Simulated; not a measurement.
A run on CoSn2 that went wrong

Intended: CoSn2, PBE, plane waves and PAW. The input:

```yaml
crystal:
  lattice:
    - [-3.1825, 3.1825, 2.7285]
    - [3.1825, -3.1825, 2.7285]
    - [3.1825, 3.1825, -2.7285]
  atoms:
    - { symbol: Co, position: [0.25, 0.25, 0.0] }
    - { symbol: Co, position: [0.75, 0.75, 0.0] }
    - { symbol: Sn, position: [0.658, 0.158, 0.816] }
    - { symbol: Sn, position: [0.158, 0.342, 0.5] }
    - { symbol: Sn, position: [0.342, 0.842, 0.184] }
    - { symbol: Sn, position: [0.842, 0.658, 0.5] }
basis:
  ecutwfc: 420
kpoints:
  mp_grid: { grid: [8, 8, 8] }
hamiltonian:
  xc: pbe
scf:
  occupations: { method: gaussian, width: 0.1 }
output:
  forces: true
  stress: true
  eigenvalues: true
magnetization:
  spin_orbit: true
```

Command:

```bash
dft run input.yaml --threads 1 --pin off --max-ram 2560MiB --backend cpu --events-out ev --progress --plain --runs-dir out
```

Output, shortened:

```text
Error: inconsistent input (magnetization.spin_orbit, magnetization.noncollinear): true requires noncollinear: true — spin–orbit coupling acts on 2-spinor wavefunctions; set both flags
```

Problem. Name the fault and the cure.

Solution. The fault is spin-orbit coupling without non-collinear spin. The coupling acts on two-component spinors. The cure is the spin-orbit key removed, as no coupling was intended (to keep it, non-collinear spin must be switched on).

Mended input, as a difference:

```diff
-magnetization:
-  spin_orbit: true
```

With the mended input the run converges and gives a pressure of 1.00 GPa, a largest force of 0.855 eV/Å.

The mended run took 12 s on 1 thread of Intel(R) Xeon(R) 6975P-C (Granite Rapids) (shared host), peak memory 0.56 GiB.